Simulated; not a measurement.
Na$_{2}$S: input, output and frames of a trajectory

The calculation used an electronic-structure code, DFT PBEsol, scalar-relativistic, plane waves, PAW. Settings: plane waves to 420 eV, k-mesh 2×2×2 (shifted by 0.5, 0.5, 0.5 steps), Fermi–Dirac smearing 0.069 eV. The mesh is coarse. No spin polarisation.

18 atoms, starting at 1.02 times the perfect crystal's volume (space group Fm-3m, the cell as given, not relaxed at this level); constant energy, velocities drawn at 800 K, fixed cell; 38 steps of 3 fs. The run is short and not equilibrated.

The run converged.

Command:
```bash
dft run input.yaml --threads 4 --pin off --max-ram 5120MiB --backend cpu --events-out ev --progress --plain --runs-dir out
```

Input:
```yaml
crystal:
  lattice:
    - [6.5692198026, 3.2846099013, -3.2846099013]
    - [3.2846099013, 6.5692198026, 3.2846099013]
    - [6.5692198026, -3.2846099013, 3.2846099013]
  atoms:
    - { symbol: Na, position: [0.4583333333, 0.3333333333, 0.625] }
    - { symbol: Na, position: [0.7916666667, 0.6666666667, 0.625] }
    - { symbol: Na, position: [0.9583333333, 0.3333333333, 0.125] }
    - { symbol: Na, position: [0.2916666667, 0.6666666667, 0.125] }
    - { symbol: Na, position: [0.625, 0.0, 0.125] }
    - { symbol: Na, position: [0.125, 1.0, 0.625] }
    - { symbol: Na, position: [0.375, 1.0, 0.875] }
    - { symbol: Na, position: [0.7083333333, 0.3333333333, 0.875] }
    - { symbol: Na, position: [0.875, 0.0, 0.375] }
    - { symbol: Na, position: [0.2083333333, 0.3333333333, 0.375] }
    - { symbol: Na, position: [0.5416666667, 0.6666666667, 0.375] }
    - { symbol: Na, position: [0.0416666667, 0.6666666667, 0.875] }
    - { symbol: S, position: [0.5, 0.0, 0.5] }
    - { symbol: S, position: [0.8333333333, 0.3333333333, 0.5] }
    - { symbol: S, position: [0.0, 0.0, 0.0] }
    - { symbol: S, position: [0.3333333333, 0.3333333333, 0.0] }
    - { symbol: S, position: [0.6666666667, 0.6666666667, 0.0] }
    - { symbol: S, position: [0.1666666667, 0.6666666667, 0.5] }
basis:
  ecutwfc: 420
kpoints:
  mp_grid: { grid: [2, 2, 2], shift: [0.5, 0.5, 0.5] }
hamiltonian:
  xc: pbesol
scf:
  occupations: { method: fermi_dirac, width: 0.0689 }
  lower_state_search: "off"
  convergence: { dr2_threshold: 1.0e-07 }
output:
  forces: true
  stress: true
md:
  timestep: 3.0
  n_steps: 38
  ensemble: nve
  temperature: 800.0
  initial_velocities: maxwell_boltzmann
  seed: 34252
```

Output (its end):
```
...
Free energy (F): -23038.035854 eV
Harris-Foulkes:  -23038.035854 eV  (|F-HF|=8.11e-9)
Internal energy: -23038.035854 eV  (E = F + TS)
E sigma→0 (E₀):  -23038.035854 eV
Fermi energy:    3.457261 eV
--- Per-component energies (eV) ---
  E_band       = -2661.779687
  E_kinetic    = 2095.811423
  E_local      = -17074.354220  (includes V_loc(G=0)·N_el)
  E_nonlocal   = 1562.835685
  E_hartree    = 6188.484575
  E_xc         = -1042.773831
  E_vxc        = -1127.112629  (∫ρ·V_xc dr)
  E_paw        = -6545.691191  (= ΣΔE_a)
  E_vpaw       = -495.928954  (= ΣTr[D̂ρ^β])
  E_aug_tail   = -0.000296  (compensation charges beyond the density's cutoff)
  E_ewald      = -8223.376019
  E_core_change = 1.028021  (= ΣΔE_core)
  E_smearing   = -0.000000  (= −TS)
  E_closure    = -0.000000  (closes the sum)
  Σ components = -23038.035854   (vs F -23038.035854, Δ=0.00e0)
--- Forces (eV/Å), atoms counted from 1 ---
  atom   1  Na    -0.16493918     0.11291159     0.23310918
  atom   2  Na     0.20931269     0.08800031    -0.27206697
  atom   3  Na    -0.16479216    -0.00520608     0.17257228
  atom   4  Na    -0.14374751    -0.30867991     0.58785769
  atom   5  Na    -1.07436513     0.91676652    -0.78357000
  atom   6  Na     0.26734697    -0.15443401    -0.21558762
  atom   7  Na    -0.09639923    -0.03294105    -0.31942015
  atom   8  Na     0.60431084    -0.49570899     0.66528415
  atom   9  Na     0.26640408    -0.03678625    -0.17910077
  atom  10  Na    -0.19757246     0.04508384    -0.01159019
  atom  11  Na    -0.35862348     0.09188006    -0.04536662
  atom  12  Na    -0.05449411     0.09859718    -0.29104080
  atom  13  S      0.36678771    -1.32574605     1.32837732
  atom  14  S      0.23119062     0.43956210    -0.61124053
  atom  15  S      0.19070432     0.43452870    -0.22041010
  atom  16  S     -0.05752910    -0.15354436    -0.04436501
  atom  17  S      0.24118160     0.32818666    -0.19932067
  atom  18  S     -0.06478243    -0.04246746     0.20586667
  max |Σ_I F_I| component: 1.21e-5 eV/Å
--- Stress (GPa, compression-positive) ---
        0.334483      -0.129244       0.403718
       -0.129244       0.052501      -0.473553
        0.403718      -0.473553       0.108287
  P = ⅓ Tr σ = 0.1651 GPa (1.651 kbar)
--- MD trajectory: 38 steps, t = 0.0 → 114.0 fs ---
  final state: T = 342.6 K   F+E_penalty+E_count = -23038.03585441 eV   E_kin = 0.752867 eV
  conserved energy: peak-to-peak 4.354e-3 eV (2.419e-4 eV/atom) over 114.0 fs
```

Frames along the run (Å, eV/Å; dE is the potential energy from the first frame):

```xyz
18
Lattice="6.569 3.285 -3.285 3.285 6.569 3.285 6.569 -3.285 3.285" Properties=species:S:1:pos:R:3:forces:R:3 pbc="T T T" time_fs=0.00 dE_eV=0.0000 T_K=800
Na    8.212    1.642    1.642    0.000    0.000    0.000
Na   11.496    4.927    1.642    0.000    0.000    0.000
Na    8.212    4.927   -1.642    0.000    0.000    0.000
Na    4.927    4.927    1.642    0.000    0.000    0.000
Na    4.927    1.642   -1.642    0.000    0.000    0.000
Na    8.212    4.927    4.927    0.000    0.000    0.000
Na   11.496    4.927    4.927    0.000    0.000    0.000
Na   11.496    1.642    1.642    0.000    0.000    0.000
Na    8.212    1.642   -1.642    0.000    0.000    0.000
Na    4.927    1.642    1.642    0.000    0.000    0.000
Na    8.212    4.927    1.642    0.000    0.000    0.000
Na    8.212    1.642    4.927    0.000    0.000    0.000
S     6.569    0.000    0.000    0.000    0.000    0.000
S     9.854    3.285    0.000    0.000    0.000    0.000
S     0.000    0.000    0.000    0.000    0.000    0.000
S     3.285    3.285    0.000    0.000    0.000    0.000
S     6.569    6.569    0.000    0.000    0.000    0.000
S     6.569    3.285    3.285    0.000    0.000    0.000
18
Lattice="6.569 3.285 -3.285 3.285 6.569 3.285 6.569 -3.285 3.285" Properties=species:S:1:pos:R:3:forces:R:3 pbc="T T T" time_fs=9.00 dE_eV=0.1605 T_K=727
Na    8.222    1.623    1.690    0.022    0.013   -0.155
Na   11.535    4.941    1.651   -0.102   -0.077    0.056
Na    8.135    4.933   -1.587    0.173    0.006   -0.115
Na    4.888    4.923    1.618    0.080    0.016   -0.036
Na    4.855    1.677   -1.621    0.189   -0.143   -0.014
Na    8.209    4.988    4.858   -0.078   -0.136    0.216
Na   11.475    4.929    4.898    0.089   -0.077    0.141
Na   11.515    1.579    1.583   -0.086    0.185    0.039
Na    8.233    1.644   -1.756   -0.064    0.029    0.260
Na    4.933    1.668    1.661    0.004   -0.043   -0.018
Na    8.162    4.895    1.648    0.157    0.054    0.015
Na    8.241    1.666    4.890   -0.019   -0.052    0.144
S     6.580   -0.081    0.121    0.020    0.443   -0.546
S     9.888    3.354   -0.039   -0.177   -0.256    0.165
S     0.021    0.030   -0.052   -0.111   -0.169    0.167
S     3.273    3.252    0.017    0.062    0.135   -0.039
S     6.594    6.583    0.034   -0.107   -0.075   -0.085
S     6.588    3.249    3.328   -0.054    0.145   -0.196
18
Lattice="6.569 3.285 -3.285 3.285 6.569 3.285 6.569 -3.285 3.285" Properties=species:S:1:pos:R:3:forces:R:3 pbc="T T T" time_fs=21.00 dE_eV=0.7507 T_K=459
Na    8.238    1.598    1.746    0.008    0.001   -0.297
Na   11.580    4.955    1.667   -0.228   -0.165    0.125
Na    8.043    4.941   -1.520    0.389   -0.023   -0.261
Na    4.840    4.920    1.583    0.161    0.052   -0.101
Na    4.771    1.715   -1.594    0.369   -0.296   -0.077
Na    8.200    5.060    4.779   -0.395   -0.444    0.596
Na   11.454    4.926    4.869    0.327   -0.264    0.380
Na   11.535    1.506    1.505   -0.215    0.382    0.072
Na    8.259    1.648   -1.892   -0.112    0.124    0.477
Na    4.943    1.699    1.684    0.048   -0.074   -0.062
Na    8.104    4.856    1.657    0.322    0.097    0.014
Na    8.279    1.694    4.849   -0.025   -0.124    0.322
S     6.595   -0.171    0.259    0.134    1.120   -1.268
S     9.927    3.435   -0.084   -0.366   -0.512    0.359
S     0.044    0.063   -0.115   -0.204   -0.356    0.353
S     3.259    3.215    0.039    0.104    0.302   -0.059
S     6.622    6.598    0.076   -0.235   -0.129   -0.146
S     6.610    3.208    3.378   -0.084    0.310   -0.428
18
Lattice="6.569 3.285 -3.285 3.285 6.569 3.285 6.569 -3.285 3.285" Properties=species:S:1:pos:R:3:forces:R:3 pbc="T T T" time_fs=30.00 dE_eV=1.2203 T_K=246
Na    8.249    1.580    1.776   -0.019   -0.007   -0.364
Na   11.605    4.960    1.683   -0.294   -0.196    0.152
Na    7.988    4.946   -1.479    0.514   -0.058   -0.350
Na    4.811    4.919    1.553    0.212    0.076   -0.139
Na    4.721    1.733   -1.576    0.477   -0.380   -0.115
Na    8.179    5.099    4.742   -0.588   -0.603    0.776
Na   11.449    4.914    4.861    0.476   -0.365    0.505
Na   11.541    1.465    1.450   -0.295    0.479    0.094
Na    8.273    1.656   -1.977   -0.145    0.173    0.577
Na    4.951    1.720    1.699    0.090   -0.086   -0.098
Na    8.073    4.831    1.665    0.407    0.117    0.006
Na    8.306    1.710    4.831   -0.039   -0.169    0.413
S     6.609   -0.208    0.329    0.201    1.477   -1.613
S     9.946    3.483   -0.108   -0.463   -0.643    0.467
S     0.056    0.079   -0.152   -0.245   -0.448    0.457
S     3.252    3.195    0.053    0.109    0.390   -0.060
S     6.638    6.606    0.103   -0.306   -0.151   -0.170
S     6.624    3.185    3.403   -0.094    0.391   -0.538
18
Lattice="6.569 3.285 -3.285 3.285 6.569 3.285 6.569 -3.285 3.285" Properties=species:S:1:pos:R:3:forces:R:3 pbc="T T T" time_fs=42.00 dE_eV=1.4744 T_K=131
Na    8.264    1.555    1.797   -0.059    0.008   -0.398
Na   11.623    4.956    1.713   -0.322   -0.164    0.132
Na    7.943    4.950   -1.444    0.597   -0.088   -0.412
Na    4.783    4.922    1.506    0.274    0.092   -0.147
Na    4.681    1.735   -1.559    0.594   -0.422   -0.111
Na    8.122    5.118    4.733   -0.357   -0.471    0.662
Na   11.468    4.880    4.877    0.383   -0.237    0.452
Na   11.535    1.437    1.381   -0.350    0.533    0.134
Na    8.285    1.676   -2.058   -0.187    0.161    0.657
Na    4.968    1.744    1.714    0.115   -0.113   -0.121
Na    8.054    4.803    1.675    0.467    0.143   -0.004
Na    8.340    1.723    4.828   -0.109   -0.198    0.437
S     6.636   -0.202    0.362    0.074    1.321   -1.509
S     9.953    3.521   -0.122   -0.501   -0.725    0.529
S     0.063    0.082   -0.185   -0.280   -0.474    0.539
S     3.246    3.183    0.070    0.108    0.413   -0.076
S     6.646    6.611    0.133   -0.338   -0.184   -0.210
S     6.640    3.170    3.417   -0.109    0.407   -0.552
18
Lattice="6.569 3.285 -3.285 3.285 6.569 3.285 6.569 -3.285 3.285" Properties=species:S:1:pos:R:3:forces:R:3 pbc="T T T" time_fs=51.00 dE_eV=1.3887 T_K=169
Na    8.273    1.536    1.797   -0.081    0.046   -0.380
Na   11.625    4.946    1.741   -0.299   -0.092    0.077
Na    7.932    4.949   -1.434    0.585   -0.083   -0.408
Na    4.773    4.927    1.465    0.312    0.092   -0.111
Na    4.674    1.721   -1.550    0.649   -0.389   -0.063
Na    8.064    5.114    4.752    0.046   -0.239    0.421
Na   11.497    4.844    4.907    0.138    0.020    0.296
Na   11.516    1.436    1.335   -0.340    0.513    0.175
Na    8.287    1.697   -2.094   -0.205    0.087    0.683
Na    4.984    1.757    1.721    0.088   -0.148   -0.108
Na    8.057    4.788    1.682    0.470    0.166   -0.008
Na    8.362    1.725    4.843   -0.202   -0.198    0.378
S     6.658   -0.161    0.343   -0.100    0.865   -1.166
S     9.945    3.530   -0.117   -0.449   -0.715    0.505
S     0.060    0.072   -0.194   -0.294   -0.406    0.552
S     3.245    3.185    0.081    0.109    0.346   -0.119
S     6.643    6.609    0.149   -0.305   -0.218   -0.258
S     6.649    3.170    3.412   -0.124    0.353   -0.465
18
Lattice="6.569 3.285 -3.285 3.285 6.569 3.285 6.569 -3.285 3.285" Properties=species:S:1:pos:R:3:forces:R:3 pbc="T T T" time_fs=63.00 dE_eV=1.1390 T_K=283
Na    8.280    1.515    1.778   -0.089    0.126   -0.302
Na   11.611    4.929    1.781   -0.227    0.026   -0.024
Na    7.949    4.944   -1.441    0.482   -0.041   -0.343
Na    4.776    4.940    1.404    0.327    0.073   -0.005
Na    4.699    1.682   -1.541    0.655   -0.282    0.024
Na    7.991    5.097    4.799    0.456   -0.029    0.116
Na   11.542    4.800    4.961   -0.159    0.322    0.108
Na   11.474    1.462    1.283   -0.253    0.409    0.254
Na    8.278    1.728   -2.105   -0.196   -0.070    0.676
Na    5.011    1.766    1.724    0.004   -0.187   -0.068
Na    8.087    4.776    1.691    0.411    0.197   -0.006
Na    8.379    1.717    4.882   -0.336   -0.189    0.226
S     6.684   -0.074    0.276   -0.276    0.280   -0.741
S     9.917    3.514   -0.093   -0.296   -0.618    0.393
S     0.045    0.043   -0.186   -0.282   -0.204    0.504
S     3.248    3.201    0.090    0.103    0.171   -0.204
S     6.628    6.599    0.161   -0.191   -0.231   -0.332
S     6.656    3.183    3.388   -0.133    0.246   -0.273
18
Lattice="6.569 3.285 -3.285 3.285 6.569 3.285 6.569 -3.285 3.285" Properties=species:S:1:pos:R:3:forces:R:3 pbc="T T T" time_fs=72.00 dE_eV=0.9428 T_K=372
Na    8.283    1.503    1.751   -0.084    0.189   -0.214
Na   11.591    4.917    1.810   -0.158    0.102   -0.100
Na    7.980    4.939   -1.460    0.363    0.002   -0.264
Na    4.791    4.952    1.359    0.293    0.035    0.111
Na    4.744    1.641   -1.534    0.592   -0.178    0.063
Na    7.953    5.082    4.840    0.591    0.014   -0.064
Na   11.571    4.778    5.007   -0.269    0.419    0.020
Na   11.432    1.497    1.254   -0.133    0.272    0.335
Na    8.264    1.750   -2.087   -0.165   -0.200    0.639
Na    5.031    1.766    1.723   -0.071   -0.187   -0.037
Na    8.125    4.775    1.698    0.319    0.218    0.003
Na    8.379    1.703    4.921   -0.406   -0.184    0.090
S     6.696    0.001    0.203   -0.353   -0.022   -0.516
S     9.888    3.485   -0.063   -0.160   -0.497    0.259
S     0.026    0.015   -0.165   -0.241   -0.002    0.422
S     3.253    3.219    0.092    0.079    0.021   -0.260
S     6.610    6.584    0.161   -0.069   -0.177   -0.371
S     6.657    3.200    3.362   -0.128    0.175   -0.115
18
Lattice="6.569 3.285 -3.285 3.285 6.569 3.285 6.569 -3.285 3.285" Properties=species:S:1:pos:R:3:forces:R:3 pbc="T T T" time_fs=84.00 dE_eV=0.7418 T_K=463
Na    8.281    1.498    1.705   -0.081    0.241   -0.084
Na   11.557    4.907    1.844   -0.053    0.160   -0.180
Na    8.041    4.932   -1.499    0.188    0.048   -0.139
Na    4.826    4.970    1.304    0.169   -0.069    0.292
Na    4.834    1.578   -1.521    0.380   -0.009    0.025
Na    7.933    5.062    4.891    0.603   -0.025   -0.235
Na   11.595    4.770    5.069   -0.276    0.381   -0.068
Na   11.370    1.558    1.233    0.092    0.020    0.476
Na    8.236    1.767   -2.029   -0.103   -0.329    0.535
Na    5.054    1.756    1.721   -0.154   -0.139   -0.011
Na    8.192    4.786    1.707    0.139    0.232    0.022
Na    8.358    1.676    4.977   -0.417   -0.166   -0.074
S     6.698    0.098    0.087   -0.362   -0.300   -0.241
S     9.843    3.428   -0.015   -0.010   -0.271    0.019
S    -0.008   -0.022   -0.122   -0.149    0.256    0.264
S     3.262    3.242    0.084    0.026   -0.135   -0.281
S     6.585    6.559    0.146    0.114   -0.002   -0.384
S     6.654    3.229    3.323   -0.106    0.108    0.063
18
Lattice="6.569 3.285 -3.285 3.285 6.569 3.285 6.569 -3.285 3.285" Properties=species:S:1:pos:R:3:forces:R:3 pbc="T T T" time_fs=93.00 dE_eV=0.6921 T_K=486
Na    8.276    1.503    1.666   -0.095    0.241    0.011
Na   11.529    4.905    1.863    0.031    0.168   -0.220
Na    8.094    4.928   -1.535    0.064    0.058   -0.039
Na    4.859    4.980    1.275    0.037   -0.178    0.428
Na    4.916    1.530   -1.511    0.080    0.184   -0.112
Na    7.942    5.047    4.920    0.536   -0.080   -0.299
Na   11.603    4.780    5.113   -0.221    0.271   -0.138
Na   11.326    1.605    1.236    0.294   -0.201    0.593
Na    8.211    1.768   -1.965   -0.040   -0.349    0.397
Na    5.065    1.743    1.719   -0.191   -0.078   -0.003
Na    8.249    4.803    1.715   -0.020    0.225    0.030
Na    8.326    1.648    5.017   -0.357   -0.126   -0.164
S     6.689    0.164   -0.007   -0.249   -0.513    0.062
S     9.808    3.377    0.023    0.056   -0.051   -0.202
S    -0.038   -0.043   -0.082   -0.057    0.390    0.121
S     3.270    3.256    0.070   -0.017   -0.194   -0.247
S     6.570    6.540    0.125    0.236    0.167   -0.371
S     6.649    3.254    3.296   -0.086    0.068    0.152
18
Lattice="6.569 3.285 -3.285 3.285 6.569 3.285 6.569 -3.285 3.285" Properties=species:S:1:pos:R:3:forces:R:3 pbc="T T T" time_fs=105.00 dE_eV=0.8252 T_K=425
Na    8.265    1.523    1.616   -0.135    0.183    0.136
Na   11.493    4.911    1.876    0.139    0.138   -0.253
Na    8.168    4.926   -1.583   -0.079    0.034    0.090
Na    4.904    4.985    1.258   -0.109   -0.296    0.559
Na    5.028    1.478   -1.505   -0.568    0.597   -0.488
Na    7.981    5.022    4.944    0.393   -0.140   -0.286
Na   11.601    4.806    5.164   -0.135    0.089   -0.241
Na   11.285    1.657    1.272    0.535   -0.445    0.697
Na    8.177    1.751   -1.859    0.101   -0.229    0.105
Na    5.070    1.721    1.715   -0.206    0.004   -0.004
Na    8.322    4.837    1.727   -0.229    0.171    0.006
Na    8.264    1.606    5.061   -0.206   -0.020   -0.240
S     6.670    0.230   -0.128    0.110   -0.952    0.737
S     9.765    3.308    0.064    0.125    0.263   -0.487
S    -0.080   -0.055   -0.024    0.082    0.459   -0.080
S     3.280    3.268    0.042   -0.055   -0.195   -0.145
S     6.557    6.521    0.082    0.305    0.328   -0.311
S     6.639    3.290    3.265   -0.069    0.010    0.206
18
Lattice="6.569 3.285 -3.285 3.285 6.569 3.285 6.569 -3.285 3.285" Properties=species:S:1:pos:R:3:forces:R:3 pbc="T T T" time_fs=114.00 dE_eV=1.0080 T_K=343
Na    8.252    1.545    1.583   -0.165    0.113    0.233
Na   11.472    4.921    1.876    0.209    0.088   -0.272
Na    8.221    4.926   -1.616   -0.165   -0.005    0.173
Na    4.935    4.977    1.267   -0.144   -0.309    0.588
Na    5.091    1.461   -1.518   -1.074    0.917   -0.784
Na    8.026    4.997    4.950    0.267   -0.154   -0.216
Na   11.594    4.830    5.193   -0.096   -0.033   -0.319
Na   11.274    1.679    1.326    0.604   -0.496    0.665
Na    8.154    1.729   -1.774    0.266   -0.037   -0.179
Na    5.066    1.705    1.713   -0.198    0.045   -0.012
Na    8.369    4.870    1.736   -0.359    0.092   -0.045
Na    8.210    1.573    5.084   -0.054    0.099   -0.291
S     6.658    0.254   -0.200    0.367   -1.326    1.328
S     9.735    3.263    0.082    0.231    0.440   -0.611
S    -0.110   -0.052    0.017    0.191    0.435   -0.220
S     3.286    3.271    0.017   -0.058   -0.154   -0.044
S     6.557    6.516    0.041    0.241    0.328   -0.199
S     6.629    3.317    3.247   -0.065   -0.042    0.206
```

Wall time of the runs with 18 atoms in the input: PBEsol single point, 2.7 s; PBEsol dynamics run, 65 s. They ran on 4 threads (processor not recorded). This isn't a like-for-like benchmark. The program was a development build.
